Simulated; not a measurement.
## Cs$_{2}$PtI$_{6}$: settings compared

Input:

```yaml
crystal:
  lattice:
    - [0.0, 5.719693, 5.719693]
    - [5.719693, 0.0, 5.719693]
    - [5.719693, 5.719693, 0.0]
  atoms:
    - { symbol: I, position: [0.7647, 0.2353, 0.2353] }
    - { symbol: I, position: [0.2353, 0.7647, 0.2353] }
    - { symbol: I, position: [0.2353, 0.7647, 0.7647] }
    - { symbol: I, position: [0.7647, 0.2353, 0.7647] }
    - { symbol: I, position: [0.2353, 0.2353, 0.7647] }
    - { symbol: I, position: [0.7647, 0.7647, 0.2353] }
    - { symbol: Cs, position: [0.25, 0.25, 0.25] }
    - { symbol: Cs, position: [0.75, 0.75, 0.75] }
    - { symbol: Pt, position: [0.0, 0.0, 0.0] }
  symmetry: { tolerance: 0.0003 }
kpoints:
  mp_grid: { grid: [3, 3, 3], shift: [0, 0, 0] }
magnetization:
  spin_polarized: false
scf:
  occupations: { method: fermi_dirac }
hamiltonian:
  pseudopotentials: { kind: paw }
  xc: pbe
basis:
  ecutwfc: 420
output:
  forces: true
  stress: true
  eigenvalues: true
  write_density: true
  write_potential: true
  elf: true
  volumetric_format: npy
```

Launch command:

```bash
dft run input.yaml --threads 1 --pin off --max-ram 2560MiB --backend cpu --events-out ev --progress --plain --runs-dir out
```

Origin of the cell: a database entry, scaled a little.

The smearing width isn't typed, so it takes its default of 0.1 eV.

Output of this run (shortened):

```
Pseudopotentials: kind: paw
Pseudopotential: I, paw, valence charge 17, recommended cutoff 420 eV (normal), I.paw
Pseudopotential: Cs, paw, valence charge 9, recommended cutoff 420 eV (normal), Cs.paw
Pseudopotential: Pt, paw, valence charge 18, recommended cutoff 420 eV (normal), Pt.paw
Functional definition: PBE
  exchange = pbe_x(kappa = kappa, mu = beta*pi^2/3)
  correlation = pbe_c(beta = beta)
Crystal: 9 atoms, lattice volume = 374.238 Å³
Basis set: ecut = 420 eV, 7391 PW (Γ), exchange–correlation on 120×120×120 points (8 copies of the dense FFT grid, shifted against one another)
Bands: 83, of which v1, the nominal top of the filled ones, is band 69 counted from 1 (68 counted from 0)
Symmetry: 48 space group operations
Space group: Fm-3m (ITA 225), of the structure as read, at distance tolerance 2.2e-3 Å
[… 7 lines left out …]
Initial density: superposition of atomic densities (neutral atoms: chi_scale 0, normalization atom), corrected by the library's trained network
Functional: x = pbe(κ = 0.804, μ = 0.219515), c = pbe(β = 0.066725)
SCF iter   1: F=—  HF=-68949.406801 eV  Δρ=8.13e-4  dr2=1.70e-3  defer=8
SCF iter   2: F=—  HF=-68949.411875 eV  Δρ=5.02e-4  dr2=1.72e-3  defer=9
SCF iter   3: F=—  HF=-68949.412147 eV  Δρ=3.08e-4  dr2=2.38e-4  defer=9
SCF iter   4: F=—  HF=-68949.412513 eV  Δρ=1.20e-4  dr2=5.14e-5  defer=9
SCF iter   5: F=—  HF=-68949.412496 eV  Δρ=3.32e-5  dr2=1.04e-5  defer=9
SCF iter   6: F=—  HF=-68949.412504 eV  Δρ=1.36e-5  dr2=2.02e-6  defer=9
SCF iter   7: F=-68949.412506 eV  HF=-68949.412506 eV  Δρ=3.34e-6  dr2=8.65e-8
SCF 1 converged in 7 iterations: F = -68949.412506 eV  dr2 = 8.65e-8
SCF converged after 7 iterations
Free energy (F): -68949.412506 eV
Harris-Foulkes:  -68949.412506 eV  (|F-HF|=1.28e-7)
Internal energy: -68949.398465 eV  (E = F + TS)
E sigma→0 (E₀):  -68949.405485 eV
Entropy (-TS):   -0.014041 eV (-1.560 meV/atom)
Fermi energy:    5.728550 eV
--- Per-component energies (eV) ---
  E_band       = -2816.528008
  E_kinetic    = 2055.511976
  E_local      = -18088.446032  (includes V_loc(G=0)·N_el)
  E_nonlocal   = -285.466711
  E_hartree    = 8828.397421
  E_xc         = -1378.897178
  E_vxc        = -1327.337071  (∫ρ·V_xc dr)
  E_paw        = -48483.999439  (= ΣΔE_a)
  E_vpaw       = -2827.580088  (= ΣTr[D̂ρ^β])
  E_aug_tail   = 0.000129  (compensation charges beyond the density's cutoff)
  E_ewald      = -11596.498632
  E_smearing   = -0.014041  (= −TS)
  Σ components = -68949.412506   (vs F -68949.412506, Δ=0.00e0)
--- Forces (eV/Å), atoms counted from 1 ---
  atom   1  I      0.157642    -0.000000     0.000000
  atom   2  I      0.000000     0.157642     0.000000
  atom   3  I     -0.157642     0.000000    -0.000000
  atom   4  I     -0.000000    -0.157642    -0.000000
  atom   5  I      0.000000    -0.000000     0.157642
  atom   6  I      0.000000    -0.000000    -0.157642
  atom   7  Cs    -0.000000    -0.000000     0.000000
  atom   8  Cs    -0.000000    -0.000000     0.000000
  atom   9  Pt     0.000000    -0.000000    -0.000000
  max |Σ_I F_I| component: 3.22e-17 eV/Å
--- Stress (GPa, compression-positive) ---
        1.145012       0.000000      -0.000000
        0.000000       1.145012       0.000000
        0.000000      -0.000000       1.145012
  P = ⅓ Tr σ = 1.1450 GPa (11.450 kbar)
```

The same input was run again with these changes:

1. `scf.initial_density.chi_scale` default → 0.1; `basis.xc_grid` default → 3
2. `basis.xc_grid` default → 1; `scf.n_extra_bands` default → 32
3. `scf.lower_state_search` default → "off"; `scf.mixing.algorithm` default → broyden; `scf.mixing.beta` default → 0.9
4. `scf.mixing.algorithm` default → broyden; `scf.mixing.beta` default → 0.5; `kpoints.mp_grid.shift` [0, 0, 0] → [0.5, 0.5, 0.5]

```csv
run,end,SCF iterations,P (GPa),max force component (eV/Å),moment (μB),ΔE(σ→0) (meV/atom)
base,converged,7,1.15,0.158,–,0
1,converged,10,1.14,0.158,–,0.00
2,converged,7,1.14,0.158,–,0.00
3,converged,7,1.15,0.158,–,0.00
4,converged,8,1.14,0.165,–,-0.80
```

Energies are compared only where functional, datasets, charge and starting cell are the same.

Caveats of the base run: no moments, though an odd count or open d shells may carry them; no spin-orbit coupling, though heavy elements are present; the k mesh is coarse if the cell is a metal.

Run 4: the k mesh keeps only part of the crystal's symmetry.

The base run ran for 12 s on 1 thread of Arm Neoverse V2, on a shared host, peak memory 0.66 GiB, from the program's own first density.
